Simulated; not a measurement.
## MgSe: frozen-core PAW against all-electron methods

```
Mg Se
1.0
     4.22147    0.06332    0.06332
    -2.05590    3.62424    0.02318
     0.10225    0.10225    6.81672
Mg Se
2 2
Direct
  0.66667 0.33333 0.49831
  0.33333 0.66667 0.99831
  0.66667 0.33333 0.87669
  0.33333 0.66667 0.37669
```

Atoms are numbered in the order listed.

The conventional cell has a = 4.167 Å, b = 4.222 Å, c = 6.818 Å, α = 91.73°, β = 90.64°, γ = 118.70°. Mg (atom 1) has 4 Se at 2.55 to 2.60 Å as nearest neighbours. Around Mg (atom 2) lie 4 Se at 2.54 to 2.64 Å. Se (atom 3) is surrounded by 4 Mg at 2.54 to 2.64 Å. Se (atom 4) has 4 Mg at 2.55 to 2.60 Å as nearest neighbours.

The cell is the one relaxed in the Materials Project (mp-1018040), not relaxed further here; entries there can be hypothetical. The listed cell was then made from it by scaling, straining or moving an atom.

Methods: DFT, PBEsol, PAW with the program's default frozen-core files, scalar-relativistic; DFT, PBEsol, all-electron PAW with datasets made for the crystal, scalar-relativistic; DFT, PBEsol, all-electron LAPW, scalar-relativistic.

For PAW: a Γ-centred 7×7×4 k mesh, Fermi–Dirac smearing of 0.01 eV, cutoff 420 eV, no spin polarisation; the PAW files were made with PBE, and the program remakes their frozen cores for this functional. The crystal-made all-electron datasets (AE datasets) take a cutoff of 160 eV at this cell. LAPW targets a basis error of 0.5 meV/atom. The runs share mesh, smearing and spin set-up. Plane-wave (PAW) pressures include the program's estimate of the Pulay term.

Stress and pressure are positive in compression.

The change that made this cell: equal xy, yz and zx engineering shear strains of +3 %.

```
                             quantity     PAW  AE datasets    LAPW
                       pressure (GPa)   -0.19        -0.21   -0.20
                      stress xx (GPa)   -0.14        -0.15   -0.15
                      stress yy (GPa)   -0.16        -0.18   -0.17
                      stress zz (GPa)   -0.27        -0.29   -0.28
                      stress yz (GPa)   -0.61        -0.61   -0.61
                      stress xz (GPa)   -0.61        -0.61   -0.61
                      stress xy (GPa)   -0.95        -0.95   -0.95
               force on Mg1, y (eV/Å)  -0.098       -0.098  -0.098
               force on Mg2, x (eV/Å)  -0.223       -0.222  -0.222
               force on Se3, x (eV/Å)   0.247        0.247   0.247
               force on Se4, y (eV/Å)   0.098        0.097   0.097
                        band gap (eV)   2.468        2.469   2.469
field gradient Vzz at Mg1 (10²¹ V/m²)   -0.27        -0.29       –
field gradient Vzz at Mg2 (10²¹ V/m²)   -0.34        -0.37       –
field gradient Vzz at Se3 (10²¹ V/m²)    1.84         1.86       –
field gradient Vzz at Se4 (10²¹ V/m²)    1.88         1.90       –
```

PAW's pressure differs from the LAPW value by about 0.01 GPa or less. Datasets made for the crystal and LAPW share parts of one code, so their agreement isn't an independent check.

Timing: 3 timed runs behind this (inputs of 4 atoms) took 22 s to 2.5 min of wall time each, on one thread of Arm Neoverse V2. Launch command: `dft run input.yaml --threads 1 --pin off --max-ram 6144MiB --backend cpu --events-out ev --progress --plain --runs-dir out`. The hosts were shared, and the program was a development build.
